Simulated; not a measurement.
**ZnNi: a sweep of LAPW's basis error target**

One table from this session's results is given with a row withheld; the runs are named, their logs left out.

Program: an electronic-structure code. Level of theory: DFT, PBE, all-electron LAPW, scalar-relativistic. These are calculated values, not measurements.

## The starting structure

The structure is cubic, space group Pm-3m (No. 221). The conventional cell has a = 2.908 Å, b = 2.908 Å, c = 2.908 Å, α = 90.00°, β = 90.00°, γ = 90.00°. Around Zn (site symmetry m-3m) lie 8 Ni at 2.52 Å. Ni (site symmetry m-3m) is surrounded by 8 Zn at 2.52 Å.

As a file:

```
Zn Ni
1.0
     2.90830    0.00000    0.00000
     0.00000    2.90830    0.00000
     0.00000    0.00000    2.90830
Zn Ni
1 1
Direct
  0.50000 0.50000 0.50000
  0.00000 0.00000 0.00000
```

The cell comes from a crystallographic database entry that wasn't checked; take it as a given geometry, which may be far from equilibrium.

Atoms are numbered in the order of the input: Zn1, Ni2.

The first run:

File input.yaml:

```yaml
crystal:
  lattice:
    - [2.9083, 0.0, 0.0]
    - [0.0, 2.9083, 0.0]
    - [0.0, 0.0, 2.9083]
  atoms:
    - { symbol: Zn, position: [0.5, 0.5, 0.5] }
    - { symbol: Ni, position: [0.0, 0.0, 0.0], spin: 1.5 }
magnetization:
  spin_polarized: true
kpoints:
  mp_grid: { grid: [13, 13, 13] }
scf:
  occupations: { method: fermi_dirac, width: 0.08 }
hamiltonian:
  xc: pbe
  pseudopotentials: { kind: all_electron, lapw: { basis_error: 0.03 } }
output:
  forces: true
  stress: true
  eigenvalues: true
```

Among the steps run: With basis error target 0.03 eV/atom; With basis error target 0.01 eV/atom; With basis error target 0.003 eV/atom; With basis error target 0.0001 eV/atom.

One table of the session follows, with a row left open; its other results are not shown here.

It belongs to the step «The sweep in one table». 

| basis error target (eV/atom) | pressure (GPa) |
| --- | --- |
| 0.03 | -2.42 |
| 0.01 | -2.48 |
| 0.003 | ? |
| 0.0001 | -2.51 |

Estimate the missing values for basis error target (eV/atom) = 0.003.

Worked estimate for «pressure (GPa)». A straight line through the neighbours (0.01, -2.48) and (0.0001, -2.51) gives -2.48 + (-2.51 + 2.48) × (0.003 − 0.01) / (0.0001 − 0.01) = -2.50; a parabola fitted to 3 rows on both sides gives -2.50.

As computed: pressure (GPa): -2.50. In «pressure (GPa)» the line misses by 0.00 and the parabola by 0.00.

Energies are those extrapolated to zero smearing.

Caveats from the session: Warnings in the runs' records: seeded moment not kept.

Run times: 4 timed runs behind this (inputs of 2 atoms) took 22 to 62 s of wall time each, on one thread (processor not recorded). The program was a development build.
